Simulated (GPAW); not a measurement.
Runs of GPAW 26.7.0 on CoO. Symmetry: Fm-3m, No. 225, cubic system. The conventional cell has a = 4.263 Å, b = 4.263 Å, c = 4.263 Å, α = 90.00°, β = 90.00°, γ = 90.00°. Around Co (site symmetry m-3m) lie 6 O at 2.13 Å. O (site symmetry m-3m) is surrounded by 6 Co at 2.13 Å. 

| task | level | potentials or basis | cell | k mesh | cutoff (eV) | smearing | optimizer | fmax | max steps | target pressure | convergence | mesh quality | gap on the mesh (eV) | pressure (GPa) | moment (μB) |
| --- | --- | --- | --- | --- | --- | --- | --- | --- | --- | --- | --- | --- | --- | --- | --- |
| relaxation of cell and atoms | RPBE+D4 | the program's PAW data sets (release 1.2.1) made for this functional, pw | relaxed to 10 GPa | 11 × 11 × 11 | 800 | fermi-dirac 0.05 eV | FIRE | 0.01 eV/Å | 100 | 10 GPa | density=1e-05 forces=0.0001 | not flagged | none | 9.9 | (b) |
| electron localisation function | BLYP | PAW data sets generated in the run's folder for this functional, pw | as given | 7 × 7 × 7 | 680 | fermi-dirac 0.01 eV | - | - | - | - | - | coarse | none | (a) | 2.62 |
| relaxation of cell and atoms | revPBE+D3(BJ) | the program's PAW data sets (release 1.2.1) made for this functional, pw | relaxed to 5 GPa | 11 × 11 × 11 | 800 | fermi-dirac 0.05 eV | BFGS | 0.01 eV/Å | 100 | 5 GPa | density=1e-05 forces=0.0001 | not flagged | none | 4.9 | 2.94 |
| Fermi surface | BLYP+D3(BJ)+ATM | PAW data sets generated in the run's folder for this functional, pw | as given | 7 × 7 × 7 | 680 | fermi-dirac 0.01 eV | - | - | - | - | - | coarse | none | -5.9 | 2.62 |
| relaxation of cell and atoms | revPBE+D4 | the program's PAW data sets (release 1.2.1) made for this functional, pw | relaxed | 11 × 11 × 11 | 800 | fermi-dirac 0.05 eV | BFGS | 0.02 eV/Å | 40 | - | density=1e-05 forces=0.0001 | not flagged | none | 0.0 | 2.91 |

Alike in all rows: spin collinear, ferromagnetic start.

Estimate the missing entries.

(a) 2.4; (b) 2.80.

Caveats: some runs use coarse meshes; a cell with one magnetic atom can't hold antiferromagnetic order, which such compounds often take; semilocal functionals often make such compounds metallic where correlation or magnetic order opens a gap, which also shifts bond lengths; pairwise dispersion overbinds metals, which lowers pressure and volume (some runs); each step starts from the last one's moments, so a moment once lost doesn't come back (some runs); the real-space grid changes only in steps as the cell moves (some runs); the cutoff is short for stress and forces, so pressures can be off by a GPa or more (some runs).

A gap of «none» marks a metal or a gap under the smearing width.

Runs at the PBE level aren't shown here.

Time and hardware: 5 timed runs behind this took 17 s to 5.8 min of wall time each (median 85 s), on one thread of AMD EPYC 9R45 (Zen 5) or Arm Neoverse V1. Of these: revPBE+D4 cell relaxation, 85 s; revPBE+D3(BJ) cell relaxation, 2.6 min; RPBE+D4 cell relaxation, 5.8 min. The times give a sense of scale, and aren't a controlled comparison. The hosts were shared, so the times are rough.
